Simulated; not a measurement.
Runs of the program on GeSe. The structure is cubic, space group Fm-3m (No. 225). Conventional cell: a = 5.617 Å, b = 5.617 Å, c = 5.617 Å, α = 90.00°, β = 90.00°, γ = 90.00°. Se (site symmetry m-3m) has 6 Ge at 2.81 Å as nearest neighbours. Around Ge (site symmetry m-3m) lie 6 Se at 2.81 Å. Measurements of this composition are mostly on another form, of space group No. 62.

```tsv
task	level	spin	cell	k mesh	smearing	points for each segment of the path	gap on the mesh (eV)	pressure (GPa)
band structure	PBE	off	as given	8 × 8 × 8	fermi-dirac 0.05 eV	14	0.14	(a)
relaxation of cell and atoms	PBE	off	relaxed	8 × 8 × 8	fermi-dirac 0.05 eV	-	0.05	0.0
single point	PBE	off	as given	8 × 8 × 8	gaussian 0.011 eV	-	0.14	1.4
band structure	PBE	SOC, no magnetisation	as given	6 × 6 × 6	fermi-dirac 0.05 eV	14	0.16	1.3
band structure	LDA	off	as given	8 × 8 × 8	fermi-dirac 0.05 eV	14	0.16	(b)
```

Alike in all rows: potentials or basis built-in PAW; cutoff (eV) 420.

Q: Fill in the values left out.

A: (a) 1.5; (b) -3.4.

Caveats: the k mesh misses the band edges, so the gap on the mesh is wider than the one along the path (some runs); the plane-wave basis is chosen anew once the cell has moved, so the energies of steps on either side of that aren't comparable (some runs); the PAW data sets come from PBE, with cores solved anew for the run's functional, which leaves a small shift of forces and pressure (some runs).

A k mesh can miss the band edges, and rows without SOC leave out spin-orbit coupling on Ge, Se.

Wall times with 2 atoms in the input: PBE single point, 0.91 s; PBE band structure, 1.8 s; LDA band structure, 2.4 s; PBE cell relaxation, 3.3 s; PBE band structure with spin-orbit coupling, 12 s. They ran on 2 threads of Arm Neoverse V2. Launch command: `dft run input.yaml --threads 2 --pin off --max-ram 5632MiB --backend cpu --events-out ev --progress --plain --runs-dir out`. Each time covers all that its run computed. The hosts were shared, so the times are rough. The program was a development build.
